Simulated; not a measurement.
Input and command of a calculation (plane waves; scalar-relativistic PAW potentials unless the input names others):

```yaml
crystal:
  lattice:
    - [3.4918669901, 0.0, 0.0]
    - [-1.745933495, 3.02404552, 0.0]
    - [0.0, 0.0, 7.4255569427]
  atoms:
    - { symbol: Zn, position: [0.3333333333, 0.6666666667, 0.0] }
    - { symbol: Zn, position: [0.6666666667, 0.3333333333, 0.5] }
    - { symbol: S, position: [0.3333333333, 0.6666666667, 0.385] }
    - { symbol: S, position: [0.6666666667, 0.3333333333, 0.885] }
basis:
  ecutwfc: 420
kpoints:
  mp_grid: { grid: [12, 12, 6] }
hamiltonian:
  xc: pbe
  hubbard: { sites: [{ species: Zn, l: f, u_eff: 4.0 }] }
scf:
  occupations: { method: gaussian, width: 0.05 }
  max_iter: 60
output:
  forces: true
  eigenvalues: true
  stress: true
```

```bash
dft run input.yaml --threads 1 --pin off --max-ram 2560MiB --backend cpu --events-out ev --progress --plain --runs-dir out
```

What is wrong with this input?

The program refuses it, because of a U on a shell that isn't there (hamiltonian.hubbard: not typed → {"sites": [{"species": "Zn", "l": "f", "u_eff": 4.0}]}). Without that key it is accepted.

Abridged log:
```
Error: inconsistent input (hamiltonian.hubbard.sites[].l, hamiltonian.hubbard.sites[].shell): the file of Zn doesn't list 4f, and it can't be added: PBE doesn't bind the shell 4f of the free atom, whose level lies at +1.11 eV. Type an atom or ion with it (hamiltonian.pseudopotentials.projection_atoms), take another file or name another shell
```